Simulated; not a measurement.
## Calculated with an electronic-structure code: PbBrF, relaxation

input.yaml:

```yaml
crystal:
  lattice:
    - [4.218432, 0.0, 0.0]
    - [0.0, 4.218432, 0.0]
    - [0.0, 0.0, 7.659784]
  atoms:
    - { symbol: Pb, position: [0.0, 0.5, 0.195] }
    - { symbol: Pb, position: [0.5, 0.0, 0.805] }
    - { symbol: F, position: [0.0, 0.0, 0.0] }
    - { symbol: F, position: [0.5, 0.5, 0.0] }
    - { symbol: Br, position: [0.0, 0.5, 0.65] }
    - { symbol: Br, position: [0.5, 0.0, 0.35] }
  symmetry: { tolerance: 0.0003 }
kpoints:
  mp_grid: { grid: [6, 6, 4], shift: [0, 0, 0] }
magnetization:
  spin_polarized: false
scf:
  occupations: { method: gaussian, width: 0.0204 }
  lower_state_search: "off"
hamiltonian:
  pseudopotentials: { kind: paw }
  xc: pbe
basis:
  ecutwfc: 420
  fft_grid_basis: typed
relax:
  max_steps: 80
  cell: { p_target: 20.0 }
  f_tol: 0.03
output:
  forces: true
  stress: true
  eigenvalues: true
  bader: true
  populations: true
  elf: true
  write_potential: true
  volumetric_format: npy
  dos:
    e_range: [-12, 8]
    de: 0.05
    projected: { site_lists: { Br: [Br], F: [F], Pb: [Pb] } }
  write_density: true
checkpoint:
  read: saved_state
```

Run with:

```bash
dft run input.yaml --threads 2 --pin off --max-ram 2560MiB --backend cpu --events-out ev --progress --plain --runs-dir out
```

Origin of the cell: a database entry, scaled a little.

The saved state is a converged single point of the same cell.

Steps («new basis» is an SCF on plane waves selected anew at the same cell):

```json
{"step": "1", "ΔH (meV/atom)": "0.0", "max force component (eV/Å)": "0.127", "P (GPa)": "0.70", "volume (Å³)": "136.31", "SCF iterations": "5", "step was": "accepted"}
{"step": "2", "ΔH (meV/atom)": "-286.4", "max force component (eV/Å)": "0.578", "P (GPa)": "12.20", "volume (Å³)": "117.32", "SCF iterations": "7", "step was": "accepted"}
{"step": "3", "ΔH (meV/atom)": "-333.0", "max force component (eV/Å)": "0.270", "P (GPa)": "24.38", "volume (Å³)": "104.81", "SCF iterations": "7", "step was": "accepted"}
{"step": "4", "ΔH (meV/atom)": "-342.0", "max force component (eV/Å)": "0.131", "P (GPa)": "19.51", "volume (Å³)": "108.88", "SCF iterations": "6", "step was": "accepted"}
{"step": "5", "ΔH (meV/atom)": "-343.1", "max force component (eV/Å)": "0.053", "P (GPa)": "20.05", "volume (Å³)": "108.33", "SCF iterations": "5", "step was": "accepted"}
{"step": "6", "ΔH (meV/atom)": "-343.2", "max force component (eV/Å)": "0.001", "P (GPa)": "20.03", "volume (Å³)": "108.31", "SCF iterations": "5", "step was": "accepted"}
{"step": "7", "ΔH (meV/atom)": "-341.4", "max force component (eV/Å)": "0.001", "P (GPa)": "19.81", "volume (Å³)": "108.31", "SCF iterations": "6", "step was": "new basis"}
{"step": "8", "ΔH (meV/atom)": "-341.4", "max force component (eV/Å)": "0.001", "P (GPa)": "20.01", "volume (Å³)": "108.15", "SCF iterations": "5", "step was": "accepted"}
{"step": "9", "ΔH (meV/atom)": "-341.4", "max force component (eV/Å)": "0.001", "P (GPa)": "20.00", "volume (Å³)": "108.15", "SCF iterations": "5", "step was": "new basis"}
```

Step 1, with forces in eV/Å:

```xyz
6
Lattice="4.218 0.000 0.000 0.000 4.218 0.000 0.000 0.000 7.660" Properties=species:S:1:pos:R:3:forces:R:3 pbc="T T T" step=1
Pb    0.000    2.109    1.494    0.000    0.000   -0.127
Pb    2.109    0.000    6.166    0.000    0.000    0.127
F     0.000    0.000    0.000    0.000    0.000    0.000
F     2.109    2.109    0.000    0.000    0.000    0.000
Br    0.000    2.109    4.979    0.000    0.000   -0.054
Br    2.109    0.000    2.681    0.000    0.000    0.054
```

Step 2, with forces in eV/Å:

```xyz
6
Lattice="4.012 0.000 0.000 0.000 4.012 0.000 0.000 0.000 7.290" Properties=species:S:1:pos:R:3:forces:R:3 pbc="T T T" step=2
Pb    0.000    2.006    1.422    0.000    0.000    0.578
Pb    2.006    0.000    5.869    0.000    0.000   -0.578
F     0.000    0.000    0.000    0.000    0.000    0.000
F     2.006    2.006    0.000    0.000    0.000    0.000
Br    0.000    2.006    4.729    0.000    0.000   -0.321
Br    2.006    0.000    2.561    0.000    0.000    0.321
```

Step 3, with forces in eV/Å:

```xyz
6
Lattice="3.871 0.000 0.000 0.000 3.871 0.000 0.000 0.000 6.994" Properties=species:S:1:pos:R:3:forces:R:3 pbc="T T T" step=3
Pb    0.000    1.936    1.464    0.000    0.000   -0.259
Pb    1.936    0.000    5.530    0.000    0.000    0.259
F     0.000    0.000    0.000    0.000    0.000    0.000
F     1.936    1.936    0.000    0.000    0.000    0.000
Br    0.000    1.936    4.428    0.000    0.000    0.270
Br    1.936    0.000    2.566    0.000    0.000   -0.270
```

Step 4, with forces in eV/Å:

```xyz
6
Lattice="3.932 0.000 0.000 0.000 3.932 0.000 0.000 0.000 7.043" Properties=species:S:1:pos:R:3:forces:R:3 pbc="T T T" step=4
Pb    0.000    1.966    1.444    0.000    0.000    0.112
Pb    1.966    0.000    5.599    0.000    0.000   -0.112
F     0.000    0.000    0.000    0.000    0.000    0.000
F     1.966    1.966    0.000    0.000    0.000    0.000
Br    0.000    1.966    4.518    0.000    0.000   -0.131
Br    1.966    0.000    2.525    0.000    0.000    0.131
```

Step 5, with forces in eV/Å:

```xyz
6
Lattice="3.937 0.000 0.000 0.000 3.937 0.000 0.000 0.000 6.988" Properties=species:S:1:pos:R:3:forces:R:3 pbc="T T T" step=5
Pb    0.000    1.969    1.438    0.000    0.000    0.053
Pb    1.969    0.000    5.550    0.000    0.000   -0.053
F     0.000    0.000    0.000    0.000    0.000    0.000
F     1.969    1.969    0.000    0.000    0.000    0.000
Br    0.000    1.969    4.468    0.000    0.000    0.023
Br    1.969    0.000    2.520    0.000    0.000   -0.023
```

Step 7, with forces in eV/Å:

```xyz
6
Lattice="3.942 0.000 0.000 0.000 3.942 0.000 0.000 0.000 6.971" Properties=species:S:1:pos:R:3:forces:R:3 pbc="T T T" step=7
Pb    0.000    1.971    1.439    0.000    0.000    0.001
Pb    1.971    0.000    5.532    0.000    0.000   -0.001
F     0.000    0.000    0.000    0.000    0.000    0.000
F     1.971    1.971    0.000    0.000    0.000    0.000
Br    0.000    1.971    4.464    0.000    0.000    0.000
Br    1.971    0.000    2.508    0.000    0.000    0.000
```

Step 9, with forces in eV/Å:

```xyz
6
Lattice="3.941 0.000 0.000 0.000 3.941 0.000 0.000 0.000 6.963" Properties=species:S:1:pos:R:3:forces:R:3 pbc="T T T" step=9
Pb    0.000    1.971    1.438    0.000    0.000    0.001
Pb    1.971    0.000    5.525    0.000    0.000   -0.001
F     0.000    0.000    0.000    0.000    0.000    0.000
F     1.971    1.971    0.000    0.000    0.000    0.000
Br    0.000    1.971    4.459    0.000    0.000    0.000
Br    1.971    0.000    2.504    0.000    0.000    0.000
```

```yaml
Enthalpy_lowered_by: 341.4 meV/atom
Volume_change: -20.66 %
Final_pressure: 20.00 GPa
Relaxation_steps_listed: 9
```

Caveats: no spin-orbit coupling, though heavy elements are present; the relaxation held the start's symmetry, so the end may be a saddle point.

The run took 48 s on 2 threads of Arm Neoverse V2 (shared host), peak memory 0.49 GiB, from a saved density.
